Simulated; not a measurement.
Crystal: Ba3PbO.

```
Pb Ba O
1.0
     5.45900    0.00000    0.00000
     0.00000    5.45900    0.00000
     0.00000    0.00000    5.45900
Pb Ba O
1 3 1
Direct
  0.00000 0.00000 0.00000
  0.50000 0.50000 0.00000
  0.50000 0.00000 0.50000
  0.00000 0.50000 0.50000
  0.50000 0.50000 0.50000
```

```yaml
Program: an electronic-structure code
Task: single point
Functional: PBE
Potentials_or_basis: built-in PAW
Cutoff: "420 eV (not typed: the program's choice for these potentials)"
k_mesh: 5 × 5 × 5
Occupations: fermi-dirac, width 0.05 eV
Spin: no spin polarisation
```

On this cell: pressure 1.2 GPa; largest force zero by symmetry; band gap on the k mesh none (metal or under the smearing width).

The same run follows on a disturbed copy (atoms moved at random, drawn with an rms of 0.05 Å):

```
Pb Ba O
1.0
     5.45900    0.00000    0.00000
     0.00000    5.45900    0.00000
     0.00000    0.00000    5.45900
Pb Ba O
1 3 1
Direct
  0.99673 0.99746 0.99944
  0.49856 0.49436 0.00832
  0.50632 0.99704 0.50705
  0.00230 0.50384 0.50074
  0.50245 0.50059 0.49975
```

Task: What changes?

Result: The energy (extrapolated to zero smearing) moves by +0.9 meV/atom; pressure 1.2 GPa; largest force 0.110 eV/Å; band gap on the k mesh none (metal or under the smearing width).

Forces in eV/Å, atoms in the order of the input:
```
Pb   0.046  0.012  0.038
Ba   0.005  0.005 -0.110
Ba  -0.038  0.044  0.003
Ba  -0.006 -0.046  0.037
O   -0.008 -0.016  0.032
```

Time and hardware: of two timed runs behind this (PBE single point; inputs of 5 atoms), the shorter needed 2.5 s of wall time and the longer 20 s, on 2 threads of Arm Neoverse V1. Launch command: `dft run input.yaml --threads 2 --pin off --max-ram 5120MiB --backend cpu --events-out ev --progress --plain --runs-dir out`. The hosts were shared, so the times are rough. The program was a development build.
